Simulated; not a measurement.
Gd2O3:

```
CELL_PARAMETERS angstrom
3.72853 0.00000 0.00000
-1.86426 3.22900 0.00000
0.00000 0.00000 5.89413
ATOMIC_POSITIONS crystal
Gd 0.33333 0.66667 0.24788
Gd 0.66667 0.33333 0.75212
O 0.33333 0.66667 0.64569
O 0.66667 0.33333 0.35431
O 0.00000 0.00000 0.00000
```

The cell comes from a database or a generator and needn't be the stable form of this composition.

| Quantity | Value |
| --- | --- |
| Program | unnamed code |
| Task | relaxation of cell and atoms |
| Functional | PBEsol |
| Potentials or basis | built-in PAW |
| Cutoff | 420 eV (not typed: the program's choice for these potentials) |
| k mesh | 8 × 8 × 5 |
| Occupations | fermi-dirac, width 0.05 eV |
| Spin | collinear spin, ferromagnetic start |
| Starting moments | [7.0, 7.0, 0.0, 0.0, 0.0] μB |

At the start: volume 14.19 Å³/atom.

Question: Where does the relaxation end?

Answer: It ends after 8 steps and the volume is 13.85 Å³/atom (-2.4 %); space group P-3m1 (No. 164, to 0.05 Å); moment 14.00 μB per cell.

The path:
| step | energy change (eV) | largest force (eV/Å) | volume (Å³) |
| --- | --- | --- | --- |
| 1 | 0.0000 | 0.1304 | 70.96 |
| 2 | -0.0130 | 0.2021 | 67.85 |
| 3 | -0.0238 | 0.0324 | 69.38 |
| 4 | -0.0240 | 0.0111 | 69.33 |
| 5 | -0.0241 | 0.0005 | 69.33 |
| 6 | -0.0189 | 0.0010 | 69.33 |
| 7 | -0.0192 | 0.0001 | 69.26 |
| 8 | -0.0190 | 0.0001 | 69.26 |

Final structure:
```xyz
5
Lattice="3.7022 0.0000 0.0000 -1.8511 3.2062 0.0000 0.0000 0.0000 5.8348" Properties=species:S:1:pos:R:3 pbc="T T T"
Gd    0.0000    2.1375    1.4443
Gd    1.8511    1.0687    4.3905
O     0.0000    2.1375    3.7667
O     1.8511    1.0687    2.0681
O     0.0000    0.0000    0.0000
```

Caveat: the plane-wave basis is chosen anew once the cell has moved, so the energies of steps on either side of that aren't comparable; the pressure holds a Pulay correction of +0.6 GPa for the finite cutoff; without U or exact exchange the f levels are misplaced, which can shift volumes; the PAW data sets come from PBE, with cores solved anew for the run's functional, which leaves a small shift of forces and pressure.

A run of the PBEsol cell relaxation behind this (5 atoms in its input) took 65 s on one thread of Intel Xeon at 2.3 GHz, with a peak memory of 0.51 GiB. The command was `dft run input.yaml --threads 1 --pin off --max-ram 3584MiB --backend cpu --events-out ev --progress --plain --runs-dir out`. The host was shared, so the time is rough. The program was a development build.
